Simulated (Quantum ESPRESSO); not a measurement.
## RbCl: equation of state with LDA

RbCl:

```
CELL_PARAMETERS angstrom
0.00000 3.27400 3.27400
3.27400 0.00000 3.27400
3.27400 3.27400 0.00000
ATOMIC_POSITIONS crystal
Rb 0.00000 0.00000 0.00000
Cl 0.50000 0.50000 0.50000
```

```json
{"Program": "Quantum ESPRESSO 7.5", "Task": "equation of state", "Functional": "LDA", "Potentials or basis": "GBRV 1.5 LDA", "Cutoff": "612 eV", "Density cutoff": "4898 eV", "k mesh": "7 × 7 × 7", "Occupations": "fermi-dirac, width 0.05 eV", "Spin": "no spin polarisation", "Form of the LDA correlation": "PZ81", "Mixing beta": "0.5", "Most SCF iterations": "120", "SCF threshold": "4e-10 Ry"}
```

```
Equilibrium volume : 32.41 Å³/atom (rough: see the caveat)
Bulk modulus       : 22 GPa (rough)
```

Energy against volume, from the lowest point:
| volume (Å³/atom) | energy (meV/atom) |
| --- | --- |
| 32.989 | 0.00 |
| 33.690 | 2.53 |
| 34.392 | 6.70 |
| 35.094 | 12.31 |
| 35.796 | 19.13 |
| 36.498 | 27.05 |
| 37.200 | 35.91 |

All runs of the series together: 59 s on 2 threads of Intel(R) Xeon(R) 6975P-C (Granite Rapids), with other jobs on the host.

Caveat: the minimum lies near or beyond the end of the volumes run.
